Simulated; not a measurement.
## Point defect: Sn on a C site in SiC

Computed with an electronic-structure code, DFT PBE, scalar-relativistic, plane waves, PAW. Settings: 420 eV cutoff, 2×2×2 k-mesh, shifted by half a step, Gaussian smearing of 0.01 eV, collinear spin in charge +1, -1 alone.

Host crystal, relaxed:

```
CELL_PARAMETERS angstrom
3.09194 0.00000 0.00000
-1.54597 2.67770 0.00000
0.00000 0.00000 5.07429
ATOMIC_POSITIONS crystal
Si 0.33333 0.66667 0.49958
Si 0.66667 0.33333 0.99958
C 0.33333 0.66667 0.87542
C 0.66667 0.33333 0.37542
```

Supercell of 48 atoms, rows in host cell vectors: 2 2 1; -2 0 1; 0 -2 1. Atoms relax at the host's cell, keeping the symmetry that the supercell leaves at the site. The cell is small, so energies carry finite-size errors of tenths of an eV. The host's Kohn–Sham gap is 2.31 eV. Atoms are taken from and returned to the elements' standard states. Charged cells are corrected for image charges with the computed static dielectric tensor (mean 10.6) and aligned with the host's potential at far atoms (alignment terms reach 0.63 eV; the program doubts the alignment in some charges, where it is up to 0.63 eV). No band-filling term is added, and the Fermi level counts from the host's valence band top.

Starting moments were lost in some runs.

Defect: Sn on a C site at (0.333, 0.667, 0.875) of the host cell.

Problem. What is the formation energy of the neutral defect?

Solution. 8.07 eV.

Problem. Does the neutral defect carry a moment, and how do its surroundings relax?

Solution. The neutral run had no spin polarisation, so a moment wasn't tested. The nearest neighbours before are 3 Si at 1.89 Å, 1 Si at 1.91 Å; after relaxation the atoms near the site are 4 Si at 2.30 Å; the largest move is 0.41 Å.

Problem. Charges +1, 0, -1 were computed. Which is stable where in the gap?

Solution. Among the charges computed the stable one is +1 at the valence band top, changing to 0 at 0.49 eV. In charge -1 the extra carrier would gain by moving to a band edge of the host, so it isn't bound in the gap. In charge +1, -1 the cell has partly filled bands: a level of the defect may be part filled, the carrier may sit in the host's bands, or levels may cross between the k points, so transitions that involve it are doubtful. Levels between neighbouring charges: (+1/0) 0.49 eV, (0/-1) 2.54 eV.

Timing: 7 of the runs behind this (inputs of 2 to 48 atoms) needed 1.4 to 82 s of wall time each (median 6.6 s), on 1 to 4 threads of AMD EPYC 9R14 (Zen 4) or Arm Neoverse V1 (where recorded). For example: PBE single point, 2.6 s on 4 threads; PBE relaxation (3 runs), 53 to 82 s each on 4 threads. Launch command of the longest: `dft run input.yaml --threads 4 --pin off --max-ram 6144MiB --backend cpu --events-out ev --progress --plain --runs-dir out`. This isn't a like-for-like benchmark. Some machines were shared, so the times are rough. The program was a development build.
